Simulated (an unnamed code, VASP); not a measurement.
Given: the input of a run of the unnamed code on SiC (Moissanite 3C).

input.yaml

```yaml
crystal:
  lattice:
    - [0.0, 2.179, 2.179]
    - [2.179, 0.0, 2.179]
    - [2.179, 2.179, 0.0]
  atoms:
    - { symbol: Si, position: [0.0, 0.0, 0.0] }
    - { symbol: C, position: [0.75, 0.75, 0.75] }
kpoints:
  mp_grid: { grid: [10, 10, 10] }
scf:
  occupations: { method: fermi_dirac, width: 0.05 }
hamiltonian:
  xc: blyp
  dispersion: d3bj
  pseudopotentials: { kind: all_electron, lapw: { basis_error: 0.001 } }
output:
  forces: true
  stress: true
relax:
  f_tol: 0.02
  max_steps: 60
  cell: {}
```

Potentials or basis: all-electron LAPW, scalar-relativistic.

Run with:

```sh
$ dft run input.yaml --threads 1 --pin off --max-ram 3072MiB --backend cpu --events-out ev --progress --plain --runs-dir out
```

Task: Translate it to VASP 6.6.1. Potentials or basis there: PBE PAW files C, Si, 600 eV.

Result: As run (cutoffs and basis follow the program's own potentials, and thresholds, step limits or extra output files can differ):

Contents of INCAR:

```
PREC = Accurate ; ENCUT = 600
EDIFF = 1E-7 ; ISMEAR = -1
SIGMA = 0.05 ; LREAL = False
LASPH = True ; NELM = 80
ALGO = Fast ; ISIF = 3
LWAVE = False ; LCHARG = False
GGA = B5 ; ALDAX = 1.0
AGGAX = 1.0 ; AGGAC = 1.0
ALDAC = 0.0 ; IVDW = 12
VDW_S6 = 1.0 ; VDW_S8 = 2.6996
VDW_A1 = 0.4298 ; VDW_A2 = 4.2359
IBRION = 2 ; NSW = 40
EDIFFG = -0.01
```

KPOINTS

```
Automatic mesh
0
Gamma
  10 10 10
```

File POSCAR:

```
SiC
1.0
    0.0000000000      2.1790000000      2.1790000000
    2.1790000000      0.0000000000      2.1790000000
    2.1790000000      2.1790000000      0.0000000000
Si C
1 1
Direct
    0.0000000000      0.0000000000      0.0000000000
    0.7500000000      0.7500000000      0.7500000000
```

Potentials or basis: VASP PAW PBE potentials, release 64 (Si, C).

The run is started by

```bash
$ cat potpaw_PBE.64/Si/POTCAR potpaw_PBE.64/C/POTCAR > POTCAR
$ mpirun -np 1 vasp_std > vasp.out
```

Both were run:

|  | unnamed code | VASP |
| --- | --- | --- |
| Relaxed volume | 10.24 Å³/atom | 10.26 Å³/atom |
| Relaxed cell | a = 3.071 Å, b = 3.071 Å, c = 3.071 Å, α = 60.00°, β = 60.00°, γ = 60.00° | a = 3.073 Å, b = 3.073 Å, c = 3.073 Å, α = 60.00°, β = 60.00°, γ = 60.00° |
| Space group after relaxing | F-43m (No. 216) | F-43m (No. 216) |
| Pressure after relaxing | 0.0 GPa | 0.0 GPa |

VASP's potentials were made for PBE.

Where the unnamed code's input types no cutoff or centring, it takes its own default and a Γ-centred mesh.

Pressure is positive in compression.

How long it took:

|  | unnamed code | VASP |
| --- | --- | --- |
| wall time | 38 s | not given |
| run on | 1 thread | 1 core |
| processor | Intel Xeon at 2.5 GHz (Skylake/Cascade Lake) | Intel Xeon Platinum 8488C (Sapphire Rapids) |
| launch command | `dft run input.yaml --threads 1 --pin off --max-ram 3072MiB --backend cpu --events-out ev --progress --plain --runs-dir out` | `mpirun -np 1 vasp_std > vasp.out` |

Each time is that of a single run on a host shared with other jobs, which can slow it. The unnamed code's time covers its whole relaxation, of 4 steps. The unnamed code was a development build.
